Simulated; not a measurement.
## TiSi under changes of volume

One of the cells (14.630 Å³/atom); the others are scaled copies at fixed shape and fractional positions:

```xyz
2
Lattice="1.8162 -2.1176 0.0000 1.8162 2.1176 0.0000 0.0000 0.0000 3.8039" Properties=species:S:1:pos:R:3 pbc="T T T"
Ti    1.8162    0.0000    0.0000
Si    0.0000    0.0000    1.9020
```

The cell comes from a database or a generator and needn't be the stable form of this composition.

- Program: an electronic-structure code
- Functional: r2SCAN
- Potentials or basis: all-electron LAPW, scalar-relativistic
- Cutoff: 240 eV (chosen from the basis error)
- Basis error allowed: 0.001 eV/atom
- k mesh: 10 × 10 × 7
- Occupations: fermi-dirac, width 0.05 eV
- Spin: no spin polarisation

| volume (Å³/atom) | energy over the lowest point (meV/atom) | pressure (GPa) |
| --- | --- | --- |
| 13.752 | 15.45 | 7.6 |
| 14.045 | ? | ? |
| 14.337 | 0.00 | 1.0 |
| 14.630 | 0.78 | -1.9 |
| 14.922 | 6.54 | -4.4 |
| 15.215 | 16.82 | -6.8 |
| 15.508 | 31.17 | -8.9 |

What does the run at 14.045 Å³/atom give?

Energy over the lowest point 4.72 meV/atom; pressure 4.2 GPa.

Worked out: A Birch-Murnaghan fit of order 3 (a polynomial in V^(-2/3)) to the other rows has its minimum at 14.44 Å³/atom with B0 = V·E''(V) = 143 GPa and B' = 3.9 at fixed shape and positions, which overstates the stiffness. It gives 4.68 meV/atom at 14.045 Å³/atom, against the run's 4.72, and -dE/dV = 4.2 GPa, against 4.2.

Energies are extrapolated to zero smearing.

Cost: 7 timed runs behind this (r2SCAN single point; inputs of 2 atoms) took 13 to 15 s of wall time each (median 14 s), on one thread of Arm Neoverse V2. Launch command: `dft run input.yaml --threads 1 --pin off --max-ram 3072MiB --backend cpu --events-out ev --progress --plain --runs-dir out`. The hosts were shared with other jobs. The program was a development build.
